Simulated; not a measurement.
## What DFT gives for Na$_{2}$SiO$_{3}$

```
CELL_PARAMETERS angstrom
0.00000 6.01975 0.00000
5.21478 -3.00987 0.00000
0.00000 0.00000 -4.80980
ATOMIC_POSITIONS crystal
Si 0.16600 0.00000 0.43700
Si 0.83400 0.00000 0.93700
O 0.41600 0.26000 0.50000
O 0.58400 0.74000 0.00000
O 0.15600 0.74000 0.50000
O 0.84400 0.26000 0.00000
Na 0.50500 0.33200 0.00000
Na 0.49500 0.66800 0.50000
Na 0.17300 0.66800 0.00000
Na 0.82700 0.33200 0.50000
O 0.07700 0.00000 0.10500
O 0.92300 0.00000 0.60500
```

Single point with PBE, no spin polarisation. Cutoff 420 eV, PAW datasets, 5×5×5 Γ-centred k mesh, fermi-dirac filling (width 0.1 eV).

Problem. What is the band gap?

Solution. The gap is 4.17 eV, indirect (the least direct gap found is 4.50 eV). A semilocal functional usually gives too small a gap.

Problem. What does the stress say?

Solution. The pressure is 7.7 GPa (compression positive), so with the atoms held at these fractions the cell would first expand; the forces are large, so a full relaxation may end otherwise. The principal stresses 3.8, 7.6, 11.6 GPa differ, so its shape would change too.

Problem. Where is the largest force?

Solution. The largest is on Si1 (and as large on other atoms): 2.20 eV/Å, components (0.00, -2.20, 0.06). It makes 118° with the line to a nearest neighbour, O5 at 1.57 Å.

Problem. Is it stable against the elements?

Solution. -2.31 eV an atom against the elements' usual phases (free molecules for gases, crystals otherwise, with no correction for O₂ or N₂), so it is bound against them; other compounds may still compete. Relaxing would lower it.

Problem. Give the Bader charges.

Solution. Bader charges in e: Na +0.86, Si +3.25, O -1.69 to -1.64. In the mean Si gives up most and O takes most.

Problem. What is the character of the valence top and the conduction bottom?

Solution. Within 0.7 eV of the edges, the states project mainly on O p (97 %) below the gap and on Na s (63 %) and O s (25 %) above it.

Caveats: forces this large suggest misplaced atoms in the database entry; atoms or cell far from equilibrium.

Run time: the run behind this (12 atoms in its input) needed 1.8 min (wall time) on one thread (processor not recorded). The program was a development build.
